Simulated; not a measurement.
# Ti₄AlN₃ — coordination and 47Ti quadrupole coupling

Cell: a computed structure from the Materials Project (it need not be an observed phase), atoms as given.

```cif
data_Ti4AlN3
_symmetry_space_group_name_H-M 'P6_3/mmc'
_symmetry_Int_Tables_number 194
_cell_length_a 2.9846
_cell_length_b 2.9846
_cell_length_c 23.4164
_cell_angle_alpha 90.000
_cell_angle_beta 90.000
_cell_angle_gamma 120.000
loop_
_atom_site_label
_atom_site_type_symbol
_atom_site_symmetry_multiplicity
_atom_site_Wyckoff_symbol
_atom_site_fract_x
_atom_site_fract_y
_atom_site_fract_z
Ti1 Ti 4 f 0.3333 0.6667 0.4460
Ti3 Ti 4 e 0.0000 0.0000 0.6548
Al Al 2 c 0.6667 0.3333 0.7500
N11 N 4 f 0.6667 0.3333 0.1055
N13 N 2 a 0.0000 0.0000 0.5000
```

One atom of each set is listed.

Level of theory: DFT, PBE, plane waves and PAW, scalar-relativistic, 420 eV cutoff, Γ-centred 13×13×2 k-points, Fermi–Dirac smearing 0.05 eV.

Q(47Ti) = 302.0 mb.

Problem. Rank these Ti sites by |C_Q|, smallest first.
A. Ti1: 6 N at 2.10–2.14 Å
B. Ti3: 3 N at 2.07 Å

Solution. A (3.61 MHz, η = 0.00), B (10.2 MHz, η = 0.00).

An axis of threefold or higher order runs through Ti1 and Ti3, so V_zz lies along it and η is zero.

The run finds no gap above 0.1 eV (a metal, or nearly one), so the gradients can move by 10 % or more with the k-mesh.

Time and hardware: a run of the calculation behind this (16 atoms in its input) took 36 s of wall time on one thread of Intel Xeon Platinum 8488C (Sapphire Rapids). Launch command: `dft run input.yaml --threads 1 --pin off --max-ram 2560MiB --backend cpu --events-out ev --progress --plain --runs-dir out`. The host was shared, and the program was a development build.
